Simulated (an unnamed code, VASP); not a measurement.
One calculation of AlPt2, two programs

```
Al Pt
1.0
     5.44681    0.00000    0.00000
     0.00000    4.11581    0.00000
     0.00000    0.00000    7.99472
Al Pt
4 8
Direct
  0.80753 0.75000 0.89554
  0.19247 0.25000 0.10446
  0.30753 0.75000 0.60446
  0.69247 0.25000 0.39554
  0.45857 0.75000 0.28985
  0.54143 0.25000 0.71015
  0.95857 0.75000 0.21015
  0.04143 0.25000 0.78985
  0.33563 0.75000 0.93225
  0.66437 0.25000 0.06775
  0.83563 0.75000 0.56775
  0.16437 0.25000 0.43225
```

Alike in both runs: functional PBE; k mesh 4 × 4 × 2; occupations gaussian, width 0.1 eV; no spin polarisation.

The unnamed code relaxed the structure, and its values are those at the end. VASP's run is a single point on that final structure, the one shown.

```csv
,VASP,unnamed code
version,VASP 6.6.1,unnamed code
potentials or method,"VASP PAW PBE potentials, release 64 (Al, Pt)","scalar-relativistic, plane waves, PAW"
plane-wave cutoff (eV),520,420
valence electrons in the cell,92,156
```

The unnamed code gave:

* gap on the k mesh at the Fermi level (eV): none
* pressure (GPa): 0.0
* rms of the force components (eV/Å): 0.010

Which values does VASP return?

gap on the k mesh at the Fermi level (eV): none; pressure (GPa): -0.3; rms of the force components (eV/Å): 0.008.

A gap of «none» marks a metal or a gap that the smearing closes. The two sets of potentials don't hold the same shells in valence.

Caveats: the k mesh is coarse (spacing up to 0.39 Å⁻¹), so the values aren't converged. Spin-orbit coupling is left out, which matters for the levels of Pt.

How long it took:

- unnamed code: 28 s of wall time on 4 threads of an Arm Neoverse V1, started by `dft run input.yaml --threads 4 --pin off --max-ram 8192MiB --backend cpu --events-out ev --progress --plain --runs-dir out`.

Each time is that of a single run on a host shared with other jobs, which can slow it. The unnamed code's time covers its whole relaxation, of 5 steps. The unnamed code was a development build.
